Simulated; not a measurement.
O-17 nuclear quadrupole resonance in SnO2

Cell: a Materials Project structure (computed, not necessarily an observed phase), atoms as given.

Space group Pbcn (No. 60); a = 4.7351, b = 5.7509, c = 5.2471 Å.

| site | Wyckoff | site symmetry | x | y | z |
| --- | --- | --- | --- | --- | --- |
| Sn | 4c | .2. | 0.5000 | 0.6654 | 0.7500 |
| O | 8d | 1 | 0.7303 | 0.6071 | 0.0786 |

One atom of each set is listed.

Computed with an electronic-structure code: DFT, r2SCAN, plane waves and PAW, scalar-relativistic, 500 eV cutoff, Γ-centred 5×4×5 k-points, Fermi–Dirac smearing 0.02 eV.

O-17: I = 5/2, Q = -25.58 mb (year-2017 value). Static lattice, zero field.

**Question.** Predict the zero-field O-17 lines of each site.

**Answer.** For I = 5/2 and η = 0 the lines are 3|C_Q|/20 and twice that; η pulls their ratio below 2.

```csv
site,atoms,V_zz (10²¹ V/m²),C_Q (MHz),η,line frequencies (MHz)
O,8,-10.35,6.40,0.41,"1.12, 1.86"
```

At O V_zz stands upright on the plane through its three neighbours (within 2°).

Without spin–orbit coupling (the program notes it for Sn) the gradients can shift by some per cent, and by up to a factor of two, as the program warns.

Hardware: 1 thread of AMD EPYC 9R14 (Zen 4) (x86_64; 16 cores open to the job, memory cap 2.5 GiB, no GPU), a shared host with a load of 0.1 a core. Wall time 20 s, CPU time 20 s, peak memory 0.82 GiB.
